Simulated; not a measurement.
**Ta4C3: do energies and stresses tell the same story?**

Theory: DFT PBE, scalar-relativistic, plane waves, PAW.

Settings: cutoff 420 eV, Γ-centred mesh 8×8×8 on the computed 7-atom cell, Gaussian smearing of 0.10 eV; no spin polarisation.

Relaxed cell: Pm-3m, a = 4.439 Å, b = 4.439 Å, c = 4.439 Å, α = 90.00°, β = 90.00°, γ = 90.00°, 7 atoms in the primitive cell. Whether it is the stable form of this composition wasn't checked.

Energies at zero smearing and pressures from the stress tensor, at volumes with shape and atoms relaxed:
```tsv
V (Å³/atom)	E − E(first) (meV/atom)	P (GPa)
10.999	0.00	48.78
11.374	-95.93	33.61
11.748	-158.94	20.61
12.123	-193.80	9.50
12.498	-204.55	-0.01
12.873	-194.71	-8.16
13.248	-167.22	-15.13
13.748	-107.45	-22.86
```

Question: Check P = −dE/dV between neighbouring volumes, and get the bulk modulus from the pressures alone.

Answer: With 1 eV/Å³ = 160.2 GPa:
```csv
middle V (Å³/atom),−ΔE/ΔV (GPa),mean P (GPa)
11.186,40.989,41.196
11.561,26.924,27.109
11.936,14.897,15.056
12.311,4.595,4.743
12.686,-4.204,-4.085
13.061,-11.747,-11.641
13.498,-19.156,-18.994
```

The two differ by 0.21 GPa at most. The mean of two end pressures misses the average over a step by about ΔV² P″/12, up to 0.20 GPa here; with that taken off 0.02 GPa remains. Around V = 12.498 Å³/atom, the two neighbours give B = −V ΔP/ΔV = 12.498 × 17.66 / 0.750 = 294.3 GPa, against B0 = 292.9 GPa from the Birch–Murnaghan fit of the energies.

Spin–orbit coupling is left out, which can shift energies with elements as heavy as these.

Wall-clock times with 7 atoms in the input, where recorded: PBE cell relaxation, 9.5 s on 2 threads of AMD EPYC 7R43 (Zen 3); PBE single point (8 runs), 12 s to 2.6 min each on 2 threads of Intel Xeon at 2.5 GHz (Skylake/Cascade Lake). The times give a sense of scale, and aren't a controlled comparison. The hosts were shared, so the times are rough. The program was a development build.
